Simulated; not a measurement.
**Al: equation of state with r2SCAN**

Crystal: Al.

```
CELL_PARAMETERS angstrom
2.81246 0.00000 0.00000
-1.40623 2.43566 0.00000
0.00000 0.00000 4.86685
ATOMIC_POSITIONS crystal
Al 0.33333 0.66667 0.25000
Al 0.66667 0.33333 0.75000
```

This isn't the form of Al at room conditions, which is fcc.

```json
{
  "Program": "unnamed code",
  "Task": "equation of state",
  "Functional": "r2SCAN",
  "Potentials or basis": "all-electron LAPW, scalar-relativistic",
  "Basis error allowed": "0.001 eV/atom",
  "k mesh": "11 × 11 × 6",
  "Occupations": "fermi-dirac, width 0.05 eV",
  "Spin": "no spin polarisation"
}
```

| Property | Result |
| --- | --- |
| Equilibrium volume | 16.12 Å³/atom |
| Bulk modulus at fixed shape and positions | 88 GPa |
| Pressure derivative of the bulk modulus | 4.4 |

Energy against volume, from the lowest point:
```csv
volume (Å³/atom),energy (meV/atom)
15.669,3.45
16.003,0.00
16.336,0.48
16.669,4.47
17.003,11.66
17.336,21.66
17.670,34.16
```

All runs of the series together: 28 s on 1 thread of Arm Neoverse V2, on a shared host.

Caveat: the cell was scaled at fixed shape and fractional positions, which overstates the stiffness of a crystal with free parameters, most of all of layers and chains.
